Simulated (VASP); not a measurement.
Wanted: the native input for a VASP 6.6.1 run.

```
Task                   : single point
Functional             : PBEsol
Potentials or basis    : VASP PAW PBE potentials, release 64 (K_sv, Cd, F)
Cutoff                 : 520 eV
k mesh                 : 6 × 6 × 6
Occupations            : gaussian, width 0.05 eV
Spin                   : no spin polarisation
Dipole correction      : no
Further INCAR settings : ALGO = Normal; EDIFF = 1e-07; NBANDS = 29
```

The structure of KCdF3 lies in POSCAR:

```
KCdF3
1.0
    4.6374218134      1.1593554534      1.1593554534
    1.1593554534      4.6374218134      1.1593554534
    1.1593554534      1.1593554534      4.6374218134
K Cd F
1 1 3
Direct
    0.0000000000      0.0000000000      0.0000000000
    0.5000000000      0.5000000000      0.5000000000
    0.0000000000      0.5000000000      0.5000000000
    0.5000000000      0.0000000000      0.5000000000
    0.5000000000      0.5000000000      0.0000000000
```

The cell comes from a database or a generator and needn't be the stable form of this composition.

These files were run (other wordings do the same):

INCAR

```
  ALGO = Normal
  EDIFF = 1E-7
  ENCUT = 520
  GGA = PS
  ISIF = 2
  ISMEAR = 0
  LASPH = T
  LCHARG = F
  LREAL = F
  LWAVE = F
  NBANDS = 29
  NELM = 100
  PREC = Accurate
  SIGMA = 0.05
```

KPOINTS

```
k-points
0
Gamma
  6 6 6
```

Potentials or basis: VASP PAW PBE potentials, release 64 (K_sv, Cd, F).

Command:

```bash
$ cat potpaw_PBE.64/K_sv/POTCAR potpaw_PBE.64/Cd/POTCAR potpaw_PBE.64/F/POTCAR > POTCAR
$ mpirun -np 1 vasp_std > vasp.out
```

Results of the run:

* Pressure: 0.7 GPa
* Band gap on the k mesh: none (metal or under the smearing width)

Caveat: the PAW data sets were made with another functional, which shifts forces and pressure a little.

Wall time 61 s on 1 thread of Intel(R) Xeon(R) 6975P-C (Granite Rapids) (shared host), peak memory 0.28 GiB.
